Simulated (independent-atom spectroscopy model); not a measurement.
**X-ray fluorescence of LiInO₂**

Material: LiInO₂, density 5.7 g/cm³ (from a cell in the Crystallography Open Database). Calculated with the Sherman equation for a thick sample under monochromatic light: primary fluorescence only, ideal detector. Only a fixed set of main lines is modelled (Kα, Kβ; from Sc Lℓ, Lη, Lα, Lβ1-4,6,15, Lγ1-3; from Gd Mα and Mβ, which are rough), and Siegbahn partners within 80 eV are merged at their weighted mean. Lines under 1 keV or 0.3 % are left out.

Conditions: 22.163 keV photons, incidence 45°, take-off 45° from the surface.

```
energy (keV)  assignment  relative intensity  depth (μm)
       2.905       In Lℓ                 2.8         2.3
       3.112       In Lη                 1.0         2.8
       3.286    In Lα1,2               100.0         3.2
       3.487      In Lβ1                45.6         3.7
       3.559    In Lβ3,4                29.6         3.9
       3.608      In Lβ6                0.93         4.0
       3.714   In Lβ2,15                14.9         4.3
       3.922      In Lγ1                 2.4         1.7
       4.160    In Lγ2,3                 2.1         1.4
```

The depth is the 1/e sampling depth of each line in this geometry.

No peak is listed for Li, O: its lines are not excited, lie outside the range or fall under the cut.
